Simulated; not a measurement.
## AlN: computed DOS

```xyz
4
Lattice="3.1110 0.0000 0.0000 -1.5555 2.6942 0.0000 0.0000 0.0000 4.9780" Properties=species:S:1:pos:R:3 pbc="T T T"
Al    0.0000    1.7961    0.0000
Al    1.5555    0.8981    2.4890
N     0.0000    1.7961    1.9165
N     1.5555    0.8981    4.4055
```

Conventional cell: a = 3.111 Å, b = 3.111 Å, c = 4.978 Å, α = 90.00°, β = 90.00°, γ = 120.00°. Al (atom 1) has 4 N at 1.89 to 1.92 Å as nearest neighbours. N (atom 3) is surrounded by 4 Al at 1.89 to 1.92 Å.

The cell is COD entry 9008860, as deposited and not checked against the literature; nothing was relaxed.

Computed with an electronic-structure code, DFT, PBE, all-electron LAPW, scalar-relativistic.

Settings: a Γ-centred 11×11×6 k mesh, Fermi–Dirac smearing of 0.02 eV, basis error target 1 meV/atom, no spin polarisation.

States per eV and cell, averaged over 0.4 eV, from -6.1 to 6.9 eV, with energies (bin centres) from the valence-band top; empty bins are left out. The partial columns, the largest 4 alone, are projections on Löwdin-orthogonalised atomic shells (those that the program's projection atoms carry: the occupied ones and, for some elements, an empty d or f shell; other empty shells have no column), summed over atoms of an element. Weights on diffuse s and p shells depend on that basis and aren't pure angular character.

```
E (eV)  total  N 2p  Al 3p  Al 3s  N 2s
  -6.0   0.02  0.01   0.01   0.00  0.00
  -5.6   0.80  0.48   0.16   0.14  0.01
  -5.2   2.10  1.29   0.39   0.36  0.05
  -4.8   2.82  1.75   0.50   0.44  0.11
  -4.4   1.51  0.97   0.19   0.24  0.09
  -4.0   1.37  0.89   0.19   0.18  0.09
  -3.6   1.21  0.81   0.22   0.11  0.06
  -3.2   1.70  1.19   0.31   0.14  0.05
  -2.8   1.76  1.28   0.30   0.11  0.05
  -2.4   2.04  1.54   0.34   0.10  0.04
  -2.0   2.58  2.03   0.40   0.08  0.03
  -1.6   2.93  2.40   0.39   0.07  0.03
  -1.2   3.84  3.29   0.42   0.06  0.02
  -0.8   3.95  3.53   0.32   0.03  0.01
  -0.4   1.28  1.20   0.05   0.00  0.00
   0.0   0.08  0.08   0.00   0.00  0.00
   4.4   0.01  0.00   0.00   0.00  0.00
   4.8   0.05  0.01   0.01   0.02  0.02
   5.2   0.42  0.03   0.21   0.04  0.09
   5.6   1.44  0.15   0.77   0.07  0.21
   6.0   2.13  0.26   1.09   0.12  0.37
   6.4   2.09  0.29   1.06   0.10  0.36
   6.8   1.47  0.23   0.72   0.08  0.22
```

Question: Which of the resolved shells contributes most in the top eV of the valence band?

Answer: N 2p, with 90 % of all states there; Al 3p follows with 7 %.

Time and hardware: the run behind this (4 atoms in its input) took 31 s of wall time on one thread (processor not recorded). Launch command: `dft run input.yaml --threads 1 --pin off --max-ram 3072MiB --backend cpu --events-out ev --progress --plain --runs-dir out`. The program was a development build.
